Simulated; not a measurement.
# Sb: energy and pressure over a range of volumes

The task here is to estimate one member of a computed series from the others.

Method: DFT r²SCAN, scalar-relativistic.

## The starting structure

Symmetry: Im-3m, No. 229, cubic system. Conventional cell: a = 3.743 Å, b = 3.743 Å, c = 3.743 Å, α = 90.00°, β = 90.00°, γ = 90.00°. Sb (site symmetry m-3m) is surrounded by 8 Sb at 3.24 Å.

Structure file:

```
Sb
1.0
    -1.87134    1.87134    1.87134
     1.87134   -1.87134    1.87134
     1.87134    1.87134   -1.87134
Sb
1
Direct
  0.00000 0.00000 0.00000
```

The cell is one relaxed in the Materials Project, used as it stands.

The first run:

File input.yaml:

```yaml
crystal:
  lattice:
    - [-1.8396171156, 1.8396171156, 1.8396171156]
    - [1.8396171156, -1.8396171156, 1.8396171156]
    - [1.8396171156, 1.8396171156, -1.8396171156]
  atoms:
    - { symbol: Sb, position: [0.0, 0.0, 0.0] }
kpoints:
  mp_grid: { grid: [12, 12, 12] }
scf:
  occupations: { method: fermi_dirac, width: 0.08 }
hamiltonian:
  xc: r2scan
  pseudopotentials: { kind: all_electron, lapw: { basis_error: 0.00025 } }
output:
  forces: true
  stress: true
  eigenvalues: true
```

Launch:

```sh
dft run input.yaml --threads 1 --pin off --max-ram 2048MiB --backend cpu --events-out ev --progress --plain --runs-dir out
```

Among the steps run: Volume × 0.95, LAPW; Volume × 0.95, PAW; Volume × 0.95, crystal datasets; Volume × 0.975, LAPW; Volume × 0.975, PAW; Volume × 1.025, LAPW; Volume × 1.025, PAW; Volume × 1.05, LAPW; Volume × 1.05, PAW; Volume × 1.05, crystal datasets.

One of the session's tables, all rows but one given; the rest of the session is left out.

It belongs to the step «Fits». 

| method | volume (Å³/atom) | pressure (GPa) |
| --- | --- | --- |
| LAPW | 24.902 | 6.14 |
| LAPW | 25.558 | 3.88 |
| LAPW | 26.213 | 1.93 |
| LAPW | 26.868 | 0.23 |
| LAPW | 27.524 | -1.24 |
| PAW | 24.902 | 6.13 |
| PAW | 25.558 | 3.87 |
| PAW | 26.213 | 1.91 |
| PAW | 26.868 | ? |
| PAW | 27.524 | -1.26 |
| crystal datasets | 24.902 | 6.14 |
| crystal datasets | 26.213 | 1.93 |
| crystal datasets | 27.524 | -1.24 |

**Question.** Estimate the row for PAW, 26.868.

**Answer.** pressure (GPa): 0.22. In the column «pressure (GPa)» it lies between crystal datasets, 27.524 (-1.24) and LAPW, 26.868 (0.23).

Limits of these values: Warnings in the runs' records: gradients without spin orbit, crystal datasets made.

Time and hardware: 13 timed runs behind this needed 4.8 to 24 s of wall time each (median 10 s), on one thread of Arm Neoverse V1. The hosts were shared, so the times are rough. The program was a development build.
